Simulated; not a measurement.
This log comes from an electronic-structure code, run on a 12-atom cell of MgF2 (Pa-3) from a materials database. The starting cell comes from a relaxation with PBE.

The cell given to it:
```cif
data_structure
_symmetry_space_group_name_H-M 'P 1'
_symmetry_Int_Tables_number 1
_cell_length_a 5.0151
_cell_length_b 5.0151
_cell_length_c 5.0151
_cell_angle_alpha 90.000
_cell_angle_beta 90.000
_cell_angle_gamma 90.000
_cell_volume 126.14
loop_
_atom_site_label
_atom_site_type_symbol
_atom_site_fract_x
_atom_site_fract_y
_atom_site_fract_z
_atom_site_occupancy
Mg1 Mg 0.00000 0.50000 0.50000 1
Mg2 Mg 0.50000 0.50000 0.00000 1
Mg3 Mg 0.50000 0.00000 0.50000 1
Mg4 Mg 0.00000 0.00000 0.00000 1
F1 F 0.33987 0.16013 0.83987 1
F2 F 0.16013 0.83987 0.33987 1
F3 F 0.83987 0.33987 0.16013 1
F4 F 0.66013 0.66013 0.66013 1
F5 F 0.33987 0.33987 0.33987 1
F6 F 0.16013 0.66013 0.83987 1
F7 F 0.83987 0.16013 0.66013 1
F8 F 0.66013 0.83987 0.16013 1
```

Output, abridged:
```
Pseudopotential: Mg, paw, valence charge 10, recommended cutoff 420 eV
Pseudopotential: F, paw, valence charge 7, recommended cutoff 420 eV
Crystal: 12 atoms, lattice volume = 126.137 Å³
Basis set: ecut = 420 eV, 2517 PW (Γ)
Bands: 60, of which v1, the nominal top of the filled ones, is band 48 counted from 1 (47 counted from 0)
Symmetry: 24 space group operations
Space group: Pa-3 (ITA 205)
k-points: 24 of 216
preconditioner: auto → Resta (q_TF=auto, 2.607 Å⁻¹)  ε∞=3.0  [insulator: Δε(μ)=6.390 eV  σ=0.020 eV  ℏωp=26.5 eV]
relax step 1: F+E_penalty+E_count = -14071.08838890 eV  max|allowed force component| = 1.109e-2 eV/Å  Δτ_max = 0.0000 Å  P = -3.760 GPa  Ω = 126.137 Å³
relax step 2: F+E_penalty+E_count = -14071.13144954 eV  max|allowed force component| = 5.692e-3 eV/Å  Δτ_max = 0.0001 Å  P = -2.211 GPa  Ω = 124.326 Å³
relax step 3: F+E_penalty+E_count = -14071.16122642 eV  max|allowed force component| = 1.219e-3 eV/Å  Δτ_max = 0.0007 Å  P = +0.090 GPa  Ω = 121.823 Å³
relax step 4: F+E_penalty+E_count = -14071.16076859 eV  max|allowed force component| = 4.518e-4 eV/Å  Δτ_max = 0.0003 Å  P = -0.004 GPa  Ω = 121.917 Å³
relax step 5: F+E_penalty+E_count = -14071.14336079 eV  max|allowed force component| = 4.602e-4 eV/Å  Δτ_max = 0.0000 Å  P = -0.317 GPa  Ω = 121.917 Å³  (SCF on a basis re-selected at this cell)
relax step 6: F+E_penalty+E_count = -14071.14538797 eV  max|allowed force component| = 4.549e-4 eV/Å  Δτ_max = 0.0008 Å  P = -0.013 GPa  Ω = 121.591 Å³
relax step 7: F+E_penalty+E_count = -14071.14400840 eV  max|allowed force component| = 4.605e-4 eV/Å  Δτ_max = 0.0000 Å  P = -0.029 GPa  Ω = 121.591 Å³  (SCF on a basis re-selected at this cell)
SCF converged after 5 iterations
Free energy (F): -14071.144008 eV
Fermi energy:    6.757389 eV
--- Per-component energies (eV) ---
  E_band       = -1548.349475
  E_kinetic    = 1968.752189
  E_local      = -9870.793569
  E_nonlocal   = 973.278767
  E_hartree    = 3492.199378
  E_xc         = -749.831719
  E_vxc        = -968.277960
  E_paw        = -2676.246123
  E_vpaw       = -635.723916
  E_ewald      = -7209.094379
  E_core_change = 0.574990
--- Stress (GPa, compression-positive) ---
       -0.028508       0.000000       0.000000
        0.000000      -0.028508       0.000000
        0.000000       0.000000      -0.028508
  P = ⅓ Tr σ = -0.0285 GPa (-0.285 kbar)
--- Relaxed structure (5 steps of the walk, 5 accepted, 2 SCFs on fresh bases) ---
  F+E_penalty+E_count = -14071.14400840 eV   max|allowed force component| = 4.605e-4 eV/Å
  cell:  # Å, volume = 121.5914 Å³
    - [4.954133, 0.000000, 0.000000]
    - [0.000000, 4.954133, 0.000000]
    - [0.000000, 0.000000, 4.954133]
  atoms:
    - { symbol: Mg, position: [0.000000, 0.500000, 0.500000] }
    - { symbol: Mg, position: [0.500000, 0.500000, 0.000000] }
    - { symbol: Mg, position: [0.500000, 0.000000, 0.500000] }
    - { symbol: Mg, position: [0.000000, 0.000000, 0.000000] }
    - { symbol: F, position: [0.340077, 0.159923, 0.840077] }
    - { symbol: F, position: [0.159923, 0.840077, 0.340077] }
    - { symbol: F, position: [0.840077, 0.340077, 0.159923] }
    - { symbol: F, position: [0.659923, 0.659923, 0.659923] }
    - { symbol: F, position: [0.340077, 0.340077, 0.340077] }
    - { symbol: F, position: [0.159923, 0.659923, 0.840077] }
    - { symbol: F, position: [0.840077, 0.159923, 0.659923] }
    - { symbol: F, position: [0.659923, 0.840077, 0.159923] }
```

**Question.** Which of these blocks stood in the input: relax, gw, phonons, dielectric, magnetization (spin_orbit)?

**Answer.** relax. The relax steps with a changing cell volume need the relax block with cell.

**Question.** Which k mesh was typed?

**Answer.** 6×6×6, Γ-centred.

**Question.** How were the bands filled?

**Answer.** With smearing of width σ = 0.02 eV (Fermi-Dirac in this run).

**Question.** Which functional?

**Answer.** PBEsol. Close relatives of this functional can't be ruled out from these lines alone.

It took 28 s on 1 × NVIDIA H100 80GB HBM3 with 2 threads of AMD EPYC 7R13 Processor (Zen 3) (shared host); peak host memory 1.3 GiB.

Calculated for a static, non-magnetic cell.
